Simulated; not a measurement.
Mn3Si, 4 atoms in the cell. The structure is cubic, space group Fm-3m (No. 225). The conventional cell has a = 5.722 Å, b = 5.722 Å, c = 5.722 Å, α = 90.00°, β = 90.00°, γ = 90.00°. Mn (site symmetry -43m) is surrounded by 4 Mn at 2.48 Å and 4 Si at 2.48 Å. Mn (site symmetry m-3m) has 8 Mn at 2.48 Å as nearest neighbours. Si (site symmetry m-3m) has 8 Mn at 2.48 Å as nearest neighbours. 

- Program: an electronic-structure code
- Task: relaxation of cell and atoms
- Functional: revPBE
- Dispersion: D4
- Potentials or basis: built-in PAW
- Cutoff: 420 eV (not typed: the program's choice for these potentials)
- k mesh: 8 × 8 × 8
- Occupations: fermi-dirac, width 0.05 eV
- Spin: collinear spin, ferromagnetic start
- Starting moments: [4.0, 4.0, 4.0, 0.0] μB

Potentials or basis: built-in PAW.

Command:

```console
$ dft run input.yaml --threads 2 --pin off --max-ram 5632MiB --backend cpu --events-out ev --progress --plain --runs-dir out
```

Hardware: 2 threads of Intel(R) Xeon(R) Platinum 8488C (Sapphire Rapids), with other jobs on the host.

Task: Estimate the wall time of this run.

Result: Wall time 14 s on 2 threads of Intel(R) Xeon(R) Platinum 8488C (Sapphire Rapids) (shared host), peak memory 0.47 GiB. Counts: scf iterations 53, plane waves 869, k points 29, bands 37, ion steps 5.
